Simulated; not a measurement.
**CrO2, rutile type, relaxed**

Wanted: the geometry at rest of CrO2, rutile type (a structure type of another compound, with these elements put in), relaxing cell and atoms, and its electronic structure there.

Computed, not measured: unnamed code, DFT, PBE, with U_eff = 2.17 eV on Cr d, collinear spin, plane waves, PAW.

**Measured values to compare with.**

The cell of rutile-type $\mathrm{CrO_2}$ is well established. Powder X-ray diffraction on micro rods, refined by the Rietveld method, gives $a = 4.423$ Å and $c = 2.918$ Å [4]. Earlier experimental values, quoted in a later study, are $a = 4.421$ Å and $c = 2.916$ Å [3]. The two sets differ by only 0.002 Å in each constant. A compiled molar volume of 17.18 cm³/mol [5] agrees with these cells. Compiled Cr–O distances are 1.891 Å for two bonds and 1.911 Å for the other four [1]; a single distance of 1.90 Å, also compiled [2], serves only as an average.

The compound is a ferromagnet [10], with compiled Curie temperatures of 387 K [7] and 392 K [9]. The micro-rod powder has a saturation magnetisation of 133 emu/g at 10 K, which its authors find similar to the theoretical $2\,\mu_\mathrm{B}$ per formula unit; the rods carry other chromium oxides at their surface [4]. At room temperature the compiled magnetisation is 480 kA/m [7], which thermal spin disorder makes smaller than the ground-state value that a static calculation gives. Compiled room-temperature anisotropy constants are $K_1 = 22 \times 10^3$ J/m³ [7] and $K_2 = 4 \times 10^3$ J/m³ [8]. In a 4000 Å epitaxial film on $\mathrm{TiO_2}(100)$, $c$ is the easy direction within the film plane [11].

Photoemission on epitaxial (100) films on $\mathrm{TiO_2}$ places the main valence peak 1.0 eV below $E_\mathrm{F}$. Hard X-ray spectra show it at 20 and 150 K without significant change, together with a shoulder near 2.1 eV assigned to a lower Hubbard band [12]. Spin-resolved spectra find the peak in the spin-up channel at both 40 and 300 K [13]. In the spin-down channel a gap reaches 0.5 eV below $E_\mathrm{F}$ at 40 K and is closed at 300 K; the low-temperature result is taken as support for half-metallicity [13]. This is the occupied side only, not the full minority-spin gap.

The O K-edge absorption of the 4000 Å film begins near $528.6 \pm 0.1$ eV and has a sharp, strongly polarisation-dependent peak near $529.2 \pm 0.1$ eV, followed by features 2.3 and 3.4 eV higher [11]. The relative energies are the safer comparison, though the highest feature may overlap with the signal of a $\mathrm{Cr_2O_3}$ surface layer; all include the effect of the core hole.

Core-level photoemission from the micro rods after argon etching gives an O 1s component at 529.5 eV, and Cr 2p components at 576.0 and 585.7 eV [4]. The Cr 2p pair is less secure, because multiplet structure makes a fit with one line per oxide ambiguous.

The empty states are also uncertain. Inverse photoemission on a sputtered film shows a broad maximum about 2.8 eV above $E_\mathrm{F}$, attributed to the upper Hubbard band, whereas an earlier isochromat measurement on scraped, compressed powder put a peak near 3.6 eV [12]. Surface damage may affect both. Finally, a compiled saturation magnetisation of 0.39 MA/m [6] is unusually low against the usual room-temperature value of about 0.5 MA/m.

Sources

[1] a printed reference work, on interatomic distances in binary inorganic crystal structures
[2] a printed reference work, on catalyst design for limonene production
[3] "Atomic multiplet and charge-transfer screening effects in 1$s$ and 2$p$ core-level X-ray photoelectron spectra of early 3$d$ transition-metal oxides" (2024, arXiv:2401.13951)
[4] "Spin-dependent Transport Properties of CrO2 Micro Rod" (2014, doi:10.1007/s40820-014-0010-8)
[5] a printed reference work, on High-pressure olivine to spinel transformations in oxides
[6] a printed reference work, on domain walls and magnetisation processes in ferromagnets
[7] a printed reference work, on magnetic properties of particulate recording media materials
[8] a printed reference work, on intrinsic magnetic properties of magnetic recording materials
[9] a printed reference work, on magnetic transition temperatures and moments of materials
[10] a printed reference work, on intrinsic magnetic properties and micromagnetism of magnetic materials
[11] "Orbital character of O 2p unoccupied states near the Fermi level in CrO2" (1999, arXiv:cond-mat/9910346)
[12] "Intrinsic Correlated Electronic Structure of CrO2 Revealed by Hard X-ray Photoemission Spectroscopy" (2013, arXiv:1304.2226)
[13] "Intrinsic spin polarized electronic structure of CrO2 epitaxial film revealed by bulk-sensitive spin-resolved photoemission spectroscopy" (2015, arXiv:1505.04492)

The values used for the comparison:

“Spin-dependent Transport Properties of CrO2 Micro Rod”, 2014, pmc:6223964 reports, for a powder of CrO2: lattice constant a 4.423 Å.

The runs below are set against these values where they give the same quantity.

## 1. Geometry

It takes space group P4_2/mnm (No. 136, tetragonal). Conventional cell: a = 4.385 Å, b = 4.385 Å, c = 2.883 Å, α = 90.00°, β = 90.00°, γ = 90.00°. Cr (site symmetry mmm) has 6 O at 1.89 Å as nearest neighbours. Around O (site symmetry m2m) lie 3 Cr at 1.89 Å.

Its coordinates follow in the input file.

The first density is read from a saved solution for the starting cell.

## 2. The relaxation

The input, input.yaml:

```yaml
crystal:
  lattice:
    - [4.38529423, 0.0, 0.0]
    - [0.0, 4.38529423, 0.0]
    - [0.0, 0.0, 2.88268052]
  atoms:
    - { symbol: Cr, position: [0.0, 0.0, 0.0], spin: 2.0 }
    - { symbol: Cr, position: [0.5, 0.5, 0.5], spin: 2.0 }
    - { symbol: O, position: [0.304, 0.304, 0.0] }
    - { symbol: O, position: [0.696, 0.696, 0.0] }
    - { symbol: O, position: [0.804, 0.196, 0.5] }
    - { symbol: O, position: [0.196, 0.804, 0.5] }
kpoints:
  mp_grid: { grid: [5, 5, 8], shift: [0, 0, 0] }
magnetization:
  spin_polarized: true
scf:
  occupations: { method: fermi_dirac }
  lower_state_search: "off"
hamiltonian:
  pseudopotentials: { kind: paw }
  xc: pbe
  hubbard:
    projectors: all-electron-ortho-atomic
    sites: [{ species: Cr, l: d, u_eff: 2.17 }]
basis:
  ecutwfc: 420
  fft_grid_basis: typed
relax:
  max_steps: 60
  cell: { p_target: 0.0 }
  f_tol: 0.03
output:
  forces: true
  stress: true
  eigenvalues: true
  bader: true
  populations: true
  elf: true
  write_potential: true
  volumetric_format: npy
  dos:
    e_range: [-12, 8]
    de: 0.05
    projected: { site_lists: { Cr: [Cr], O: [O] } }
  write_density: true
checkpoint:
  read: saved_state
```

Run with:

```bash
> dft run input.yaml --threads 2 --pin off --max-ram 4096MiB --backend cpu --events-out ev --progress --plain --runs-dir out
```

Output, cut to the lines that bear on the results:

```text
Warning: checkpoint.read: basis.xc_grid differs: saved 1, current 2 (points along each axis for each point of the dense box; where the key is left out runs that use forces, runs that use the stress, dielectric runs by a finite field, finite-displacement phonons, runs of [...]
Warning: RAYON_NUM_THREADS=2 ignored (pool sized by the plan → 2); use --threads N
Cr: projections on atomic orbitals take those of the free atom [Ne] 3s2 3p6 3d5 4s1, of charge +0.00 (hamiltonian.pseudopotentials.projection_atoms); the dataset's partial waves leave at most 7.0e-7 of an orbital's norm unspanned inside its sphere
O: projections on atomic orbitals take those of the free atom [He] 2s2 2p4, of charge +0.00 (hamiltonian.pseudopotentials.projection_atoms); the dataset's partial waves leave at most 1.9e-8 of an orbital's norm unspanned inside its sphere
[...]
Pseudopotentials: kind: paw
Pseudopotential: Cr, paw, valence charge 14, recommended cutoff 420 eV (normal), Cr.paw
Pseudopotential: O, paw, valence charge 6, recommended cutoff 420 eV (normal), O.paw
Functional definition: PBE
[...]
Crystal: 6 atoms, lattice volume = 55.436 Å³
Basis set: ecut = 420 eV, 1073 PW (Γ), exchange–correlation on 60×60×40 points (8 copies of the dense FFT grid, shifted against one another)
Bands: 34, of which v1, the nominal top of the filled ones, is band 26 counted from 1 (25 counted from 0)
Symmetry: 16 space group operations
Space group: P42/mnm (ITA 136), of the structure as read, at distance tolerance 3.8e-5 Å
Magnetic group: BNS 136.495 (UNI 1155), of the structure as read, at distance tolerance 3.8e-5 Å
k-points: 30 of 200
[...]
Starting moments: Σ|m| = 4 μB on 2 of 6 sites; this step starts from the density that it was given
[...]
SCF iter   1: F=—  HF=-9022.948776 eV  |F-HF|=—  |Δ(HF+E_count)|=         —  Δρ=5.79e-3 (↑5.79e-3 ↓5.14e-3)  dr2=3.70e-3  dr2_m=2.55e-3  M=4.000 μB ∫|m|=5.305 μB  β_m=1.00  ethr=7.29e-6  ⟨swp⟩=2.0  Hψ=10442  notcnv=0
[...]
spin=Collinear: Kerker preconditioning applied to the charge; magnetization (m = ρ↑ − ρ↓) channel mixes plain (no charge-response kernel on spin).
[...]
spin-set hold released at iteration 7 (site moments contracting): the magnetisation degrees of freedom join the quasi-Newton model from the next iteration; the mixer history was flushed
[...]
relax step   1: F+E_penalty+E_count = -9023.02757871 eV  Δ(F+E_penalty+E_count) = +0.000e0 eV  max|allowed force component| = 2.210e-1 eV/Å  Δτ_max = 0.0000 Å  P = +14.440 GPa  Ω = 55.436 Å³  (9 SCF iters, dr2 threshold 1.00e-7 eV, accepted)
[...]
relax step   3: F+E_penalty+E_count = -9023.14558035 eV  Δ(F+E_penalty+E_count) = -1.921e-2 eV  max|allowed force component| = 4.158e-2 eV/Å  Δτ_max = 0.0018 Å  P = +0.440 GPa  Ω = 58.343 Å³  energy of the carried Pulay correction = -1.658e-2 eV  (7 SCF iters, dr2 threshold 6.00e-7 eV, accepted)
[...]
relax step   4: F+E_penalty+E_count = -9023.14582671 eV  Δ(F+E_penalty+E_count) = -2.464e-4 eV  max|allowed force component| = 1.066e-2 eV/Å  Δτ_max = 0.0036 Å  P = +0.017 GPa  Ω = 58.405 Å³  energy of the carried Pulay correction = -1.693e-2 eV  (5 SCF iters, dr2 threshold 6.00e-7 eV, accepted)
[...]
spin=Collinear: Kerker preconditioning applied to the charge; magnetization (m = ρ↑ − ρ↓) channel mixes plain (no charge-response kernel on spin).
SCF iter   2: F=—  HF=-9023.145824 eV  |F-HF|=—  |Δ(HF+E_count)|=   1.76e-6  Δρ=7.16e-5 (↑7.16e-5 ↓5.84e-5)  dr2=1.46e-6  dr2_m=1.33e-6  M=4.000 μB ∫|m|=5.583 μB  β_m=0.65  ethr=5.14e-9  ⟨swp⟩=1.0  Hψ=2040  notcnv=0
```

(Continued in part 2 of 2.)

Timing: the run behind this (6 atoms in its input) took 57 s on 2 threads of Arm Neoverse V1, with a peak memory of 0.44 GiB. The host was shared, and the program was a development build.
